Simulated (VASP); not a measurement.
# HfTe2 (P-3m1) in VASP: settings compared

Aim: see how the results for HfTe2 move with the level of theory and the settings. Levels: revPBE, LDA. Tasks: single point.

All numbers are computed with VASP 6.6.1; they aren't measurements. Logs are shortened: lines on timing, memory, paths and dates and some standing lists are left out, and cuts for length are marked.

**1. The crystal as given**

Symmetry: P-3m1, No. 164, trigonal system. The conventional cell has a = 3.992 Å, b = 3.992 Å, c = 7.032 Å, α = 90.00°, β = 90.00°, γ = 120.00°. Hf (site symmetry -3m) has 6 Te at 2.89 Å as nearest neighbours. Te (site symmetry 3m) is surrounded by 3 Hf at 2.89 Å.

The cell is a database's computed one.

**2. Single point, revPBE**

The input, INCAR:

```
  PREC = Accurate
  ENCUT = 520
  EDIFF = 1E-6
  ISMEAR = -1
  SIGMA = 0.05
  LREAL = False
  LASPH = True
  NELM = 100
  ALGO = Normal
  ISIF = 2
  LWAVE = False
  LCHARG = True
  GGA = RE
  LELF = True
  LVHAR = True
  NBANDS = 18
```

The input, KPOINTS:

```
regular mesh
0
Gamma
  8 8 4
```

The input, POSCAR:

```
HfTe2
1.0
    3.9924001523      0.0000000000      0.0000000000
   -1.9962000762      3.4575199540      0.0000000000
    0.0000000000      0.0000000000      7.0323627100
Hf Te
1 2
Direct
    0.0000000000      0.0000000000      0.0000000000
    0.6666666667      0.3333333333      0.7526993500
    0.3333333333      0.6666666667      0.2473006500
```

Potentials or basis: VASP PAW PBE potentials, release 64 (Hf_pv, Te).

On the command line:

```
$ cat potpaw_PBE.64/Hf_pv/POTCAR potpaw_PBE.64/Te/POTCAR > POTCAR
$ mpirun -np 1 vasp_std > vasp.out
```

OUTCAR:

```text
PREC = Accurate
   ENCUT = 520
   EDIFF = 1E-6
   ISMEAR = -1
   LREAL = False
   LASPH = True
   NELM = 100
   ISIF = 2
   GGA = RE

 ion  position               nearest neighbor table
   1  0.000  0.000  0.000-   2 2.89   3 2.89   2 2.89   3 2.89   2 2.89   3 2.89
   2  0.667  0.333  0.753-   1 2.89   1 2.89   1 2.89
   3  0.333  0.667  0.247-   1 2.89   1 2.89   1 2.89

  LATTYP: Found a hexagonal cell.
 ALAT       =     3.9924001523
 C/A-ratio  =     1.7614373414

  Lattice vectors:

 A1 = (   3.9924001523,   0.0000000000,   0.0000000000)
 A2 = (  -1.9962000762,   3.4575199540,   0.0000000000)
 A3 = (   0.0000000000,   0.0000000000,   7.0323627100)

Analysis of symmetry for initial positions (statically):
=====================================================================
 Subroutine PRICEL returns:
 Original cell was already a primitive cell.

 Routine SETGRP: Setting up the symmetry group for a
 hexagonal supercell.

 Subroutine GETGRP returns: Found 12 space group operations
 (whereof 12 operations were pure point group operations)
 out of a pool of 24 trial point group operations.

The static configuration has the point symmetry D_3d.

Analysis of symmetry for dynamics (positions and initial velocities):
=====================================================================
 Subroutine PRICEL returns:
 Original cell was already a primitive cell.

 Routine SETGRP: Setting up the symmetry group for a
 hexagonal supercell.

 Subroutine GETGRP returns: Found 12 space group operations
 (whereof 12 operations were pure point group operations)
 out of a pool of 24 trial point group operations.

The dynamic configuration has the point symmetry D_3d.

 Subroutine INISYM returns: Found 12 space group operations
 (whereof 12 operations are pure point group operations),
 and found     1 'primitive' translations

----------------------------------------------------------------------------------------

                                     Primitive cell

  volume of cell :      97.0734

  direct lattice vectors                    reciprocal lattice vectors
     3.992400152  0.000000000  0.000000000     0.250475895  0.144612325  0.000000000
    -1.996200076  3.457519954  0.000000000     0.000000000  0.289224650  0.000000000
     0.000000000  0.000000000  7.032362710     0.000000000  0.000000000  0.142199719

  length of vectors
     3.992400152  3.992400152  7.032362710     0.289224650  0.289224650  0.142199719
[... 83 lines left out ...]
   EDIFF  = 0.1E-05   stopping-criterion for ELM
   LREAL  =      F    real-space projection
   EDIFFG = 0.1E-04   stopping-criterion for IOM
   NSW    =      0    number of steps for IOM
   IBRION =     -1    ionic relax: 0-MD 1-quasi-New 2-CG
   NFREE  =      0    steps in history (QN), initial steepest desc. (CG)
   ISIF   =      2    stress and relaxation
   ISYM   =      2    0-nonsym 1-usesym 2-fastsym
   POTIM  = 0.5000    time-step for ionic-motion
   TEBEG  =    0.0;   TEEND  =   0.0 temperature during run
   PSTRESS=    0.0 pullay stress
   NELECT =      22.0000    total number of electrons
   NUPDOWN=      -1.0000    fix difference up-down
   EMIN   =  10.00;   EMAX   =-10.00  energy-range for DOS
   EFERMI =   0.00;   METHOD = LEGACY
   ISMEAR =    -1;   SIGMA  =   0.05  broadening in eV -4-tet -1-fermi 0-gaus
   EFERMI_NEDOS =   21; number of points for ismear=-14 and -15
   IALGO  =     38    algorithm
   IMIX   =      4    mixing-type and parameters
     AMIX     =   0.40;   BMIX     =  1.00
     AMIX_MAG =   1.60;   BMIX_MAG =  1.00
  volume/ion in A,a.u.               =      32.36       218.36
  Fermi-wavevector in a.u.,A,eV,Ry     =   0.998119  1.886172 13.554693  0.996242
  Thomas-Fermi vector in A             =   2.130321
   LORBIT       =      0    0 simple, 1 ext, 2 COOP (PROOUT), +10 PAW based schemes
   GGA     = RE    functional components
   LHFCALC =     F    Hartree Fock is set to
   AEXX    =    0.0000 exact exchange contribution
   IVDW    =     0    specifies the selected vdW correction
   LEPSILON=     F    determine dielectric tensor
   LRPA    =     F    only Hartree local field effects (RPA)
 non-spin polarized calculation
  energy-cutoff  :      520.00
  volume of cell :       97.07
 maximum number of plane-waves:      2646
 NGX is ok and might be reduce to    30
   NGX = 15   NGY = 15   NGZ = 27

 number of electron      22.0000004 magnetization

 Free energy of the ion-electron system (eV)
  ---------------------------------------------------
  ext. energy  EPLUGINS =         0.00000000
  ---------------------------------------------------
  free energy    TOTEN  =       -17.76486989 eV

  energy without entropy =      -17.75885576  energy(sigma->0) =      -17.76186283

 E-fermi :   4.8688     XC(G=0):  -9.0475

 val. band max:        4.7924396113   @ k =   0.5000  -0.0000   0.5000
 cond. band min:       4.9143384966   @ k =   0.0000   0.3750   0.2500
 fundamental gap:      0.1218988852
 Fermi energy:         4.8688271116

 k-point     1 :       0.0000    0.0000    0.0000
  band No.  band energies     occupation
      1     -26.8239      2.00000
      2     -26.8239      2.00000
      3     -26.8208      2.00000
      4      -7.2057      2.00000
      5      -5.9282      2.00000
      6      -0.0723      2.00000
[... 481 lines left out ...]
      5      -5.6866      2.00000
      6       0.5255      2.00000
[... 10 lines left out ...]
     17      10.0456      0.00000
     18      10.7368      0.00000

 [... further k-points ...]

------------------------ aborting loop because EDIFF is reached ----------------------------------------

  FORCE on cell =-STRESS in cart. coord.  units (eV):
  Direction    XX          YY          ZZ          XY          YZ          ZX
  --------------------------------------------------------------------------------------
  -------------------------------------------------------------------------------------
  Total        0.8019373      0.8019373      1.5827354     -0.0000000     -0.0000000      0.0000000
  in kB       13.2358243     13.2358243     26.1227497     -0.0000000     -0.0000000      0.0000000
  external PRESSURE =      17.5314661 kB  Pullay stress =       0.0000000 kB

 VOLUME and BASIS-vectors are now :
 -----------------------------------------------------------------------------
  energy-cutoff  :      520.00
  volume of cell :       97.07
      direct lattice vectors                 reciprocal lattice vectors
     3.992400152  0.000000000  0.000000000     0.250475895  0.144612325  0.000000000
    -1.996200076  3.457519954  0.000000000     0.000000000  0.289224650  0.000000000
     0.000000000  0.000000000  7.032362710     0.000000000  0.000000000  0.142199719

 POSITION                                       TOTAL-FORCE (eV/Angst)
 -----------------------------------------------------------------------------------
      0.00000      0.00000      0.00000         0.000000      0.000000      0.000000
      1.99620      1.15251      5.29325         0.000000      0.000000     -0.263651
     -0.00000      2.30501      1.73911        -0.000000      0.000000      0.263651
 -----------------------------------------------------------------------------------
    total drift:                               -0.000000     -0.000000      0.000000

  FREE ENERGIE OF THE ION-ELECTRON SYSTEM (eV)
  ---------------------------------------------------
  free  energy   TOTEN  =       -17.7648698918 eV

  energy  without entropy=      -17.7588557607  energy(sigma->0) =      -17.76186283
```

stdout:

```text
POSCAR found type information on POSCAR HfTe
 POSCAR found :  2 types and       3 ions
 scaLAPACK will be used
 -----------------------------------------------------------------------------
|                                                                             |
|                                                                             |
|     You enforced a specific xc type in the INCAR file but a different       |
|     I HOPE YOU KNOW WHAT YOU ARE DOING!                                     |
|                                                                             |
 -----------------------------------------------------------------------------

 LDA part: xc-table for (Slater+PW92), standard interpolation
 POSCAR, INCAR and KPOINTS ok, starting setup
 FFT: planning ... GRIDC
 FFT: planning ... GRID_SOFT
 FFT: planning ... GRID
 WAVECAR not read
 entering main loop
```

Run time: 43 s. Hardware: 1 thread of Intel Xeon 6975P-C (Granite Rapids), shared host; peak memory 0.24 GiB.

What came out:

```yaml
Free_energy: -17.7649 eV
Pressure: 1.8 GPa
Largest_force: 0.264 eV/Å
Band_gap_on_the_k_mesh: none (metal or under the smearing width)
```

Forces in eV/Å, atoms in the order of the input:
```
Hf   0.000  0.000  0.000
Te   0.000  0.000 -0.264
Te   0.000  0.000  0.264
```

Stress tensor (GPa, compression positive):
```
1.32 0.00 0.00
0.00 1.32 0.00
0.00 0.00 2.61
```

Caveat: the PAW data sets were made with another functional, which shifts forces and pressure a little; this functional lacks dispersion, which binds the layers, so the pressure and a relaxed spacing across them are unreliable. Spin-orbit coupling is left out, which matters for the levels of Hf, Te.

**3. Single point, LDA**

This run uses another cell than the first one, of 33.00 Å³/atom, 1.020 times its volume.

The input, INCAR:

```
PREC = Accurate
ENCUT = 520
EDIFF = 1E-7
ISMEAR = -1
SIGMA = 0.05
LREAL = F
LASPH = T
NELM = 100
ALGO = Normal
ISIF = 2
LWAVE = F
LCHARG = F
NBANDS = 18
```

The input, KPOINTS:

```
Automatic mesh
0
Gamma
  8 8 4
```

The input, POSCAR:

```
HfTe2
1.0
    4.0188406590      0.0000000000      0.0000000000
   -2.0094203295      3.4804181045      0.0000000000
    0.0000000000      0.0000000000      7.0789360057
Hf Te
1 2
Direct
    0.0000000000      0.0000000000      0.0000000000
    0.6666666667      0.3333333333      0.7526993500
    0.3333333333      0.6666666667      0.2473006500
```

Potentials or basis: VASP PAW LDA potentials, release 64 (Hf_pv, Te).

On the command line:

```
$ cat potpaw_LDA.64/Hf_pv/POTCAR potpaw_LDA.64/Te/POTCAR > POTCAR
$ mpirun -np 1 vasp_std > vasp.out
```

OUTCAR:

```text
PREC = Accurate
   ENCUT = 520
   EDIFF = 1E-7
   ISMEAR = -1
   LREAL = F
   LASPH = T
   NELM = 100
   ISIF = 2

 ion  position               nearest neighbor table
   1  0.000  0.000  0.000-   2 2.91   3 2.91   2 2.91   3 2.91   2 2.91   3 2.91
   2  0.667  0.333  0.753-   1 2.91   1 2.91   1 2.91
   3  0.333  0.667  0.247-   1 2.91   1 2.91   1 2.91

  LATTYP: Found a hexagonal cell.
 ALAT       =     4.0188406590
 C/A-ratio  =     1.7614373414

[... 697 lines left out ...]

  FORCE on cell =-STRESS in cart. coord.  units (eV):
  Direction    XX          YY          ZZ          XY          YZ          ZX
  --------------------------------------------------------------------------------------
  -------------------------------------------------------------------------------------
  Total       -3.1160099     -3.1160099     -2.4528465      0.0000000     -0.0000000      0.0000000
  in kB      -50.4207396    -50.4207396    -39.6899694      0.0000000     -0.0000000      0.0000000
  external PRESSURE =     -46.8438162 kB  Pullay stress =       0.0000000 kB

 VOLUME and BASIS-vectors are now :
 -----------------------------------------------------------------------------
  energy-cutoff  :      520.00
  volume of cell :       99.01
      direct lattice vectors                 reciprocal lattice vectors
     4.018840659  0.000000000  0.000000000     0.248827979  0.143660901  0.000000000
    -2.009420330  3.480418104  0.000000000     0.000000000  0.287321802  0.000000000
     0.000000000  0.000000000  7.078936006     0.000000000  0.000000000  0.141264167

 POSITION                                       TOTAL-FORCE (eV/Angst)
 -----------------------------------------------------------------------------------
      0.00000      0.00000      0.00000        -0.000000      0.000000      0.000000
      2.00942      1.16014      5.32831        -0.000000     -0.000000      0.398234
     -0.00000      2.32028      1.75063         0.000000      0.000000     -0.398234
 -----------------------------------------------------------------------------------
    total drift:                               -0.000000     -0.000000      0.000000

  FREE ENERGIE OF THE ION-ELECTRON SYSTEM (eV)
  ---------------------------------------------------
  free  energy   TOTEN  =       -20.5612627161 eV

  energy  without entropy=      -20.5549364705  energy(sigma->0) =      -20.55809959
```

stdout:

```text
POSCAR found type information on POSCAR HfTe
 POSCAR found :  2 types and       3 ions
 scaLAPACK will be used
 LDA part: xc-table for (Slater(with rela. corr.)+CA(PZ))
 , standard interpolation
 POSCAR, INCAR and KPOINTS ok, starting setup
 FFT: planning ... GRIDC
 FFT: planning ... GRID_SOFT
 FFT: planning ... GRID
 WAVECAR not read
 entering main loop
```

Wall time 32 s (1 thread of Intel Xeon 6975P-C (Granite Rapids), shared host); peak memory 0.21 GiB.

Results:

```
Free energy            : -20.5613 eV
Pressure               : -4.7 GPa
Largest force          : 0.398 eV/Å
Band gap on the k mesh : none (metal or under the smearing width)
```

Forces on the atoms (eV/Å):
```
Hf   0.000  0.000  0.000
Te   0.000  0.000  0.398
Te   0.000  0.000 -0.398
```

Stress tensor (GPa, compression positive):
```
-5.04  0.00  0.00
 0.00 -5.04  0.00
 0.00  0.00 -3.97
```

Levels at points of the mesh, in eV from the Fermi level:
| k point | band 8 | band 9 | band 10 | band 11 | band 12 | band 13 | band 14 | band 15 |
| --- | --- | --- | --- | --- | --- | --- | --- | --- |
| (0.00, 0.00, 0.00) | -2.13 | -0.19 | 0.31 | 0.31 | 0.81 | 0.83 | 0.83 | 3.85 |
| (0.50, 0.00, 0.00) | -2.53 | -2.24 | -2.14 | -1.22 | 0.11 | 2.19 | 2.20 | 3.30 |
| (0.00, 0.00, 0.50) | -2.09 | -2.09 | 0.18 | 0.18 | 0.81 | 0.81 | 1.24 | 4.20 |
| (0.50, 0.00, 0.50) | -2.49 | -2.26 | -1.27 | -0.99 | -0.07 | 2.19 | 2.20 | 3.63 |

The run has no spin-orbit coupling, so splittings on Hf, Te are missing.
